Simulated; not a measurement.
# ⁹¹Zr nuclear quadrupole resonance in Zr₄CdP₆O₂₄

Cell: a Materials Project structure (computed, not necessarily an observed phase).

```yaml
crystal:
  lattice:
    - [4.44489, 2.56626, 7.39831]
    - [-4.44489, 2.56626, 7.39831]
    - [0.00000, -5.13251, 7.39831]
  atoms:
    - { symbol: Zr, position: [0.13587, 0.13587, 0.13587] }
    - { symbol: Zr, position: [0.86413, 0.86413, 0.86413] }
    - { symbol: Zr, position: [0.64799, 0.64799, 0.64799] }
    - { symbol: Zr, position: [0.35201, 0.35201, 0.35201] }
    - { symbol: Cd, position: [0.50000, 0.50000, 0.50000] }
    - { symbol: P, position: [0.52900, 0.25738, 0.95278] }
    - { symbol: P, position: [0.25738, 0.95278, 0.52900] }
    - { symbol: P, position: [0.95278, 0.52900, 0.25738] }
    - { symbol: P, position: [0.47100, 0.74262, 0.04722] }
    - { symbol: P, position: [0.74262, 0.04722, 0.47100] }
    - { symbol: P, position: [0.04722, 0.47100, 0.74262] }
    - { symbol: O, position: [0.36865, 0.21456, 0.98999] }
    - { symbol: O, position: [0.21456, 0.98999, 0.36865] }
    - { symbol: O, position: [0.98999, 0.36865, 0.21456] }
    - { symbol: O, position: [0.63135, 0.78544, 0.01001] }
    - { symbol: O, position: [0.78544, 0.01001, 0.63135] }
    - { symbol: O, position: [0.01001, 0.63135, 0.78544] }
    - { symbol: O, position: [0.68538, 0.89319, 0.51038] }
    - { symbol: O, position: [0.89319, 0.51038, 0.68538] }
    - { symbol: O, position: [0.51038, 0.68538, 0.89319] }
    - { symbol: O, position: [0.31462, 0.10681, 0.48962] }
    - { symbol: O, position: [0.10681, 0.48962, 0.31462] }
    - { symbol: O, position: [0.48962, 0.31462, 0.10681] }
    - { symbol: O, position: [0.29308, 0.90496, 0.06173] }
    - { symbol: O, position: [0.90496, 0.06173, 0.29308] }
    - { symbol: O, position: [0.06173, 0.29308, 0.90496] }
    - { symbol: O, position: [0.70692, 0.09504, 0.93827] }
    - { symbol: O, position: [0.09504, 0.93827, 0.70692] }
    - { symbol: O, position: [0.93827, 0.70692, 0.09504] }
    - { symbol: O, position: [0.41957, 0.76836, 0.55376] }
    - { symbol: O, position: [0.76836, 0.55376, 0.41957] }
    - { symbol: O, position: [0.55376, 0.41957, 0.76836] }
    - { symbol: O, position: [0.58043, 0.23164, 0.44624] }
    - { symbol: O, position: [0.23164, 0.44624, 0.58043] }
    - { symbol: O, position: [0.44624, 0.58043, 0.23164] }
```

Sites (sets of like atoms) are named by element and the number of their first atom in this list.

Method: Kohn–Sham DFT, r2SCAN, plane waves and PAW, scalar-relativistic, 500 eV cutoff, Γ-centred 3×3×3 k-points, Fermi–Dirac smearing 0.02 eV.

⁹¹Zr: I = 5/2, Q = -176.0 mb (year-2017 value). Static lattice, zero field.

Sites with a gradient: Zr1 (atoms 1, 2; 6 O at 2.05–2.09 Å); Zr3 (atoms 3, 4; 6 O at 2.01–2.16 Å).

**Question.** The simulated spectrum has lines at 1.88, 2.60, 3.76, 5.21 MHz. Sort them into the sets that belong together, and say which site each set most likely comes from.

**Answer.** For I = 5/2 and η = 0 the lines are 3|C_Q|/20 and twice that; η pulls their ratio below 2. Zr1: 2.60, 5.21 MHz (|C_Q| = 17.4 MHz, η = 0.00). Zr3: 1.88, 3.76 MHz (|C_Q| = 12.5 MHz, η = 0.00).

The sites follow from the calculation. An axis of threefold or higher order runs through Zr3 and Zr1, so V_zz lies along it and η is zero. Like point charges on the first shell alone (each adding as 1/d³) would put Zr3 above Zr1: the covalent part of each bond and the atoms beyond the first shell count as well.

Without spin–orbit coupling (the program notes it for Zr) the gradients can shift by some per cent, and by up to a factor of two, as the program warns.

Hardware: 1 thread of Arm Neoverse V2 (aarch64; 24 cores open to the job, memory cap 2.5 GiB, no GPU), a shared host with a load of 0.3 a core. Wall time 2.1 min, CPU time 2.1 min, peak memory 2 GiB.
